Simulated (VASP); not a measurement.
Write the native input for VASP 6.6.1 that does the following.

```yaml
Task: single point
Functional: r2SCAN
Potentials_or_basis: VASP PAW PBE potentials, release 64 (Al, Ga_d, N)
Cutoff: 520 eV
k_mesh: 12 × 12 × 6
Occupations: gaussian, width 0.02 eV
Spin: no spin polarisation
Dipole_correction: no
Further_INCAR_settings: ALGO = Normal; EDIFF = 1e-06; NBANDS = 21
```

The system is AlGaN2.

```xyz
4
Lattice="3.2265 0.0000 0.0000 -1.6132 2.7942 0.0000 0.0000 0.0000 5.2285" Properties=species:S:1:pos:R:3 pbc="T T T"
Al    0.0000    0.0000    5.2246
Ga    1.6132    0.9314    2.5995
N     1.6132    0.9314    0.5846
N     0.0000    0.0000    3.2843
```

The cell comes from a database or a generator and needn't be the stable form of this composition.

The cell isn't the ideal one: functional r2SCAN, strained and moved within the space group.

The input as run:

POSCAR

```
AlGaN2
1.0
    3.2264938420      0.0000000000      0.0000000000
   -1.6132469209      2.7942256322      0.0000000000
    0.0000000000      0.0000000000      5.2284955261
Al Ga N
1 1 2
Direct
    0.0000000000      0.0000000000      0.9992637700
    0.6666666700      0.3333333300      0.4971742100
    0.6666666700      0.3333333300      0.1118036400
    0.0000000000      0.0000000000      0.6281583900
```

INCAR.step1

```
ALGO = Normal
EDIFF = 1E-4
ENCUT = 520
GGA = PE
ISMEAR = 0
LASPH = True
LCHARG = False
LREAL = False
LWAVE = True
NBANDS = 21
NELM = 100
PREC = Accurate
SIGMA = 0.02
```

INCAR.step2

```
ALGO = Normal
EDIFF = 1E-6
ENCUT = 520
ISIF = 2
ISMEAR = 0
ISTART = 1
LASPH = True
LCHARG = False
LMIXTAU = True
LREAL = False
LWAVE = False
METAGGA = R2SCAN
NBANDS = 21
NELM = 100
PREC = Accurate
SIGMA = 0.02
```

KPOINTS

```
k-points
0
Gamma
  12 12 6
```

Potentials or basis: VASP PAW PBE potentials, release 64 (Al, Ga_d, N).

Launch:

```bash
$ cat potpaw_PBE.64/Al/POTCAR potpaw_PBE.64/Ga_d/POTCAR potpaw_PBE.64/N/POTCAR > POTCAR
$ cp INCAR.step1 INCAR
$ mpirun -np 1 vasp_std > vasp.out
$ cp INCAR.step2 INCAR
$ mpirun -np 1 vasp_std > vasp.out
```

Results of the run:

```
Pressure               : -13.4 GPa
Largest force          : 0.056 eV/Å
Band gap on the k mesh : 2.80 eV, direct
```

Caveat: the PAW data sets were made with another functional, which shifts forces and pressure a little.

Wall time 2.7 min on 1 thread of Intel(R) Xeon(R) Platinum 8488C (Sapphire Rapids) (shared host), peak memory 0.24 GiB.
